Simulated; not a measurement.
Stress against strain in BaTiO₃

```
CELL_PARAMETERS angstrom
2.82767 1.63255 2.31773
-2.82767 1.63255 2.31773
0.00000 -3.26511 2.31773
ATOMIC_POSITIONS crystal
Ba 0.00000 0.00000 0.00000
Ti 0.51400 0.51400 0.51400
O 0.49160 0.49160 0.98150
O 0.49160 0.98150 0.49160
O 0.98150 0.49160 0.49160
```

Atoms are numbered in the order listed.

Conventional cell: a = 5.655 Å, b = 5.655 Å, c = 6.953 Å, α = 90.00°, β = 90.00°, γ = 120.00°. Ba (atom 1) is surrounded by 12 O at 2.79 to 2.88 Å. Ti (atom 2) is surrounded by 6 O at 1.88 to 2.14 Å. O (atom 3) is surrounded by 2 Ti at 1.88 to 2.14 Å.

The cell is COD entry 9014756, as deposited and not checked against the literature; nothing was relaxed.

Spin–orbit coupling is left out, though it moves levels of the heavy atoms by tenths of an eV or more.

Method: DFT, PBE, all-electron LAPW, scalar-relativistic.

Sampling and basis: a Γ-centred 9×9×9 k mesh, Fermi–Dirac smearing of 0.05 eV, basis error target 1 meV/atom, no spin polarisation.

The strain is applied along the Cartesian axes of the cell as listed (the other components stay zero). Fractional coordinates are held (clamped ions).

σ is the change of stress from the unstrained cell, whose pressure is 5.00 GPa (positive in compression); in σ tension is positive, so slopes are stress–strain coefficients at that pressure.

Only quantities that a quadratic follows smoothly over the whole series are listed; rougher ones are left out.

```
εxx = εyy  σzz (GPa)  σxx (GPa)
  -0.0300      -7.09     -15.59
  -0.0200      -4.45      -9.89
   0.0000       0.00       0.00
   0.0100       1.86       4.27
   0.0200       3.51       8.15
   0.0300       4.97      11.66
```

Fit the series and read off the stiffness at zero strain.

Least-squares fits y = p0 + p1 x + p2 x² to the rows give σzz (GPa): p1 = 200, p2 = -1200; σxx (GPa): p1 = 453, p2 = -2200. So C13 + C23 = 200 GPa and C11 + C12 = 453 GPa, for these axes.

One run, at εxx = εyy = -0.0100, is withheld. Predict its row.

The fits give -2.13, -4.76; the run gave -2.10, -4.71.

Timing: 7 timed runs behind this (inputs of 5 atoms) took 82 s to 2.2 min of wall time each (median 94 s), on 2 threads of various Arm Neoverse and Intel Xeon processors. Launch command: `dft run input.yaml --threads 2 --pin off --max-ram 6144MiB --backend cpu --events-out ev --progress --plain --runs-dir out`. The hosts were shared with other jobs. The program was a development build.
